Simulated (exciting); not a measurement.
SnS2 (Berndtite-2T):

```
Sn S
1.0
     3.63900    0.00000    0.00000
    -1.81950    3.15147    0.00000
     0.00000    0.00000    5.86800
Sn S
1 2
Direct
  0.00000 0.00000 0.00000
  0.66667 0.33333 0.75000
  0.33333 0.66667 0.25000
```

Base run:

```yaml
Program: exciting sodium
Functional: PBEsol
Potentials_or_basis: all-electron LAPW+lo, shipped species files, valence relativity iora*
rgkmax: 7.5
k_mesh: 8 × 8 × 5
Occupations: fermi-dirac, width 0.05 eV
Spin: no spin polarisation
```

Its results: band gap on the k mesh 1.37 eV, indirect (least direct gap 1.87 eV).

Problem. The run is repeated on the same cell with these changes: functional from PBEsol to LDA. What comes out?

Solution. Band gap on the k mesh 1.28 eV, indirect (least direct gap 1.72 eV).

Caveats: spin-orbit coupling is left out, which moves the levels of the heavy elements; the tetrahedron DOS on this energy grid can lose part of the weight of narrow d or f bands (some runs).

A k mesh can miss the band edges.

Wall-clock times with 3 atoms in the input: PBEsol band structure, 5.4 min; LDA band structure, 6 min. They ran on one thread of Arm Neoverse V1. Launch command: `OMP_NUM_THREADS=1 exciting_smp`. The times give a sense of scale, and aren't a controlled comparison. The hosts were shared with other jobs, which can slow a run.
